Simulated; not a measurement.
## A change and its effect: LiPd (Pm-3m)

```
Li Pd
1.0
     2.78708    0.00000    0.00000
     0.00000    2.78708    0.00000
     0.00000    0.00000    2.78708
Li Pd
1 1
Direct
  0.00000 0.00000 0.00000
  0.50000 0.50000 0.50000
```

The cell was relaxed at 20 GPa.

The conventional cell has a = 2.787 Å, b = 2.787 Å, c = 2.787 Å, α = 90.00°, β = 90.00°, γ = 90.00°. Li (atom 1) has 8 Pd at 2.41 Å as nearest neighbours. Pd (atom 2) is surrounded by 8 Li at 2.41 Å.

Level of theory, where no other is named: PBEsol, PAW on the program's default frozen-core files (fitted under PBE), scalar-relativistic. k mesh 16×16×16, strains of ±0.005, Fermi-Dirac smearing of 0.080 eV, cutoff 420 eV. The cell was relaxed by PAW under this functional.

With these settings the run gives C11 = 239.2, C44 = 71.6 GPa and B_V = 174.5 GPa (relaxed ions).

The run is repeated in the same cell with basis.ecutwfc from its default to 600 eV. What moves, and by how much?

C11: -0.08 %; C44: -0.01 %; B_V: -0.07 %.

Limits of these numbers: frozen-core PAW files fitted under PBE, their cores solved anew for the functional of the run; responses of metals move with mesh and smearing.

Run times: of two timed runs behind this (inputs of 2 atoms), the shorter took 41 s of wall time and the longer 62 s, on one thread of Arm Neoverse V1. Among them: PBEsol elastic-constant run, 41 s. The hosts were shared with other jobs. The program was a development build.
